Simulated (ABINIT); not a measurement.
Runs of ABINIT 10.8.3 (patched build) on P. The structure is orthorhombic, space group Cmce (No. 64). Conventional cell: a = 3.295 Å, b = 10.930 Å, c = 4.544 Å, α = 90.00°, β = 90.00°, γ = 90.00°. P (site symmetry m) is surrounded by 3 P at 2.20 to 2.25 Å. 

```tsv
task	level	potentials or basis	cell	cutoff (eV)	cell freedom (optcell)	optimiser (ionmov)	cutoff smearing ecutsm (Ha)	force stop (Ha/bohr)	gap on the mesh (eV)	pressure (GPa)	relaxed volume (Å³/atom)	largest force (eV/Å)
single point	LDA	PseudoDojo NC SR LDA v0.4.1 standard	as given	653	-	-	-	-	none	-2.2	-	0.19
single point	PBE	PseudoDojo NC SR PBE v0.4.1 standard	as given	599	-	-	-	-	0.09	2.1	-	(b)
single point	LDA	PseudoDojo NC SR LDA v0.4 stringent	as given	490	-	-	-	-	none	-2.3	-	0.19
relaxation of cell and atoms	LDA	PseudoDojo NC SR LDA v0.4.1 standard	relaxed	490	2	22	0.5	2e-05	none	0.0	17.04	-
relaxation of cell and atoms	PBEsol	PseudoDojo NC SR PBEsol v0.4 stringent	relaxed	599	2	2	0.5	2e-05	none	0.0	(a)	-
```

Alike in all rows: no spin polarisation; k mesh 6 × 6 × 4; smearing fermi-dirac 0.05 eV.

Fill in the values left out.

(a) 17.54; (b) 0.36.

Caveats: the volume moved by over 15 % (some runs).

A k mesh can miss the band edges.

A gap of «none» marks a metal or a gap under the smearing width.

Not every run made on this cell is shown here.

Wall time of the runs with 4 atoms in the input: LDA single point (2 runs), 13 to 33 s each on 1 to 4 threads or MPI ranks; PBE single point, 58 s on one thread; PBEsol cell relaxation, 6.1 min on 4 MPI ranks; LDA cell relaxation, 16 min on one thread. They ran on various Arm Neoverse and Intel Xeon processors. The times give a sense of scale, and aren't a controlled comparison. The hosts were shared, so the times are rough.
